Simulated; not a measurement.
**Magnetic orders of TiBrO**

The calculation used DFT PBE+U, scalar-relativistic, plane waves, PAW.

```yaml
crystal:
  lattice:
    - [3.48700, 0.00000, 0.00000]
    - [0.00000, 3.78700, 0.00000]
    - [0.00000, 0.00000, 8.52900]
  atoms:
    - { symbol: Ti, position: [0.00000, 0.50000, 0.11080] }
    - { symbol: Ti, position: [0.50000, 0.00000, 0.88920] }
    - { symbol: Br, position: [0.50000, 0.50000, 0.32800] }
    - { symbol: Br, position: [0.00000, 0.00000, 0.67200] }
    - { symbol: O, position: [0.50000, 0.50000, 0.94500] }
    - { symbol: O, position: [0.00000, 0.00000, 0.05500] }
```

The plane-wave cutoff is 420 eV and the Γ-centred k-mesh is 10×10×4. The occupation rule is Gaussian smearing, 0.05 eV. The U_eff on Löwdin-orthogonalised atomic d orbitals is Ti 1 eV. The list of starting moments (μB, in atom order) is 1 1 0 0 0 0. The check for lower electronic states after the SCF is on.

All runs keep this geometry, which isn't relaxed for the lowest state (largest force there 0.321 eV/Å, pressure 3.1 GPa); relaxing each order can shift differences of a few meV. Signs run over the atoms with starting moments. Site moments are spin moments in atom-centred spheres that scale with the neighbour distance. The states are those that the runs reached from these starts; a lower one can exist.

Task: Starts tried: ferromagnetic; antiferromagnetic in the cell, signs +-. Which state comes out lowest, and what are the moments?

Result: The lowest state is ferromagnetic, reached from the start “ferromagnetic”, with site moments (μB) Ti +0.67 (×2). The next state lies only 0.47 meV/atom higher, which mesh, smearing and relaxation can turn, so the order isn't settled.

```csv
start,ends,energy above lowest (meV/atom),site moments (μB),gap on mesh (eV),P (GPa)
ferromagnetic,ferromagnetic,0.00,Ti +0.67 (×2),0.17,3.1
"antiferromagnetic in the cell, signs +-",antiferromagnetic,0.47,"Ti +0.66, Ti -0.66",0.36,3.1
```

Cost: 2 runs of about 3.6 core-minutes in all, on Intel Xeon (Skylake/Cascade Lake) (shared hosts).